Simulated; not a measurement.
## A run on NaGaSi₂O₆

```yaml
crystal:
  lattice:
    - [4.85981, -4.412319, 0.0]
    - [4.85981, 4.412319, 0.0]
    - [-1.647039, 0.0, 5.084086]
  atoms:
    - { symbol: Na, position: [0.299089, 0.700911, 0.25] }
    - { symbol: Na, position: [0.700911, 0.299089, 0.75] }
    - { symbol: Ga, position: [0.900036, 0.099964, 0.25] }
    - { symbol: Ga, position: [0.099964, 0.900036, 0.75] }
    - { symbol: Si, position: [0.199896, 0.381316, 0.730776] }
    - { symbol: Si, position: [0.800104, 0.618684, 0.269224] }
    - { symbol: Si, position: [0.618684, 0.800104, 0.769224] }
    - { symbol: Si, position: [0.381316, 0.199896, 0.230776] }
    - { symbol: O, position: [0.640058, 0.657106, 0.99227] }
    - { symbol: O, position: [0.342894, 0.359942, 0.50773] }
    - { symbol: O, position: [0.359942, 0.342894, 0.00773] }
    - { symbol: O, position: [0.657106, 0.640058, 0.49227] }
    - { symbol: O, position: [0.383526, 0.89828, 0.698428] }
    - { symbol: O, position: [0.10172, 0.616474, 0.801572] }
    - { symbol: O, position: [0.616474, 0.10172, 0.301572] }
    - { symbol: O, position: [0.89828, 0.383526, 0.198428] }
    - { symbol: O, position: [0.966389, 0.809605, 0.367119] }
    - { symbol: O, position: [0.190395, 0.033611, 0.132881] }
    - { symbol: O, position: [0.033611, 0.190395, 0.632881] }
    - { symbol: O, position: [0.809605, 0.966389, 0.867119] }
kpoints:
  mp_grid: { grid: [3, 3, 4] }
scf:
  occupations: { method: fermi_dirac, width: 0.02 }
  max_iter: 3
hamiltonian:
  xc: pbe
  pseudopotentials: { kind: paw }
output:
  forces: true
  stress: true
  populations: true
  efg:
    quadrupole_moments_barn: { Na: 0.104, Ga: 0.107, O: -0.02558 }
    contact_densities: true
```

```sh
dft run input.yaml --threads 1 --pin off --max-ram 2560MiB --backend cpu --events-out ev --progress --plain --runs-dir out
```

Q: Does this calculation finish, and if not, why?

A: The calculation stopped without meeting its thresholds. The input holds a cap of too few SCF iterations. The program says:

```
Error: did not converge after 3 iterations: dr2 = 2.20e-4 (threshold 1.00e-7), under the density mixer `msr1`, which `scf.mixing.algorithm: auto` chose by the deck's other keys (type `scf.mixing.algorithm: msr1` to keep it); raise `scf.max_iter`, which need not help a stalled SCF, or adjust the mixing (`scf.mixing`) or, under a smearing, its width (`scf.occupations.width`, in either direction: another width is another result) …
```

```
SCF iter   1: F=—  HF=-19910.224856 eV  |F-HF|=—  |Δ(HF+E_count)|=         —  Δρ=1.53e-3  dr2=3.77e-3  ethr=1.77e-3  ⟨swp⟩=8.6  Hψ=12639  notcnv=0
preconditioner: auto → Resta (q_TF=auto, 2.509 Å⁻¹)  ε∞=3.4  [insulator: Δε(μ)=4.198 eV  Ē_g=18.380 eV  σ=0.020 eV  W_gap=1.00  n_scr=58 (ndim 8)  ℏωp=28.5 eV  f_vac=0.027  D(μ)=0.00/eV (n_scr^D=0)  ε∞_Penn≈3.4]
SCF iter   2: F=—  HF=-19910.226372 eV  |F-HF|=—  |Δ(HF+E_count)|=   1.52e-3  Δρ=7.83e-4  dr2=8.00e-4  ethr=2.86e-6  ⟨swp⟩=5.8  Hψ=6087  notcnv=0
SCF iter   3: F=—  HF=-19910.227460 eV  |F-HF|=—  |Δ(HF+E_count)|=   1.09e-3  Δρ=2.95e-4  dr2=2.20e-4  ethr=6.06e-7  ⟨swp⟩=5.0  Hψ=5797  notcnv=0
```

Against a sound input the change was `scf.max_iter`: not typed → 3.

With the sound settings the run converges and gives V_zz (10²¹ V/m²) Na 1.19 (η 0.14), Ga -1.33 (η 0.16), Si -3.03 (η 0.24), O9 9.17 (η 0.18), O13 8.86 (η 0.12), O17 -6.75 (η 0.65); a site carries the number of its first atom in the input.

Timing: of two timed runs behind this (inputs of 20 atoms; 1 unconverged or failed), the shorter lasted 21 s of wall time and the longer 28 s, on one thread of Arm Neoverse V1. The hosts were shared with other jobs. The program was a development build.
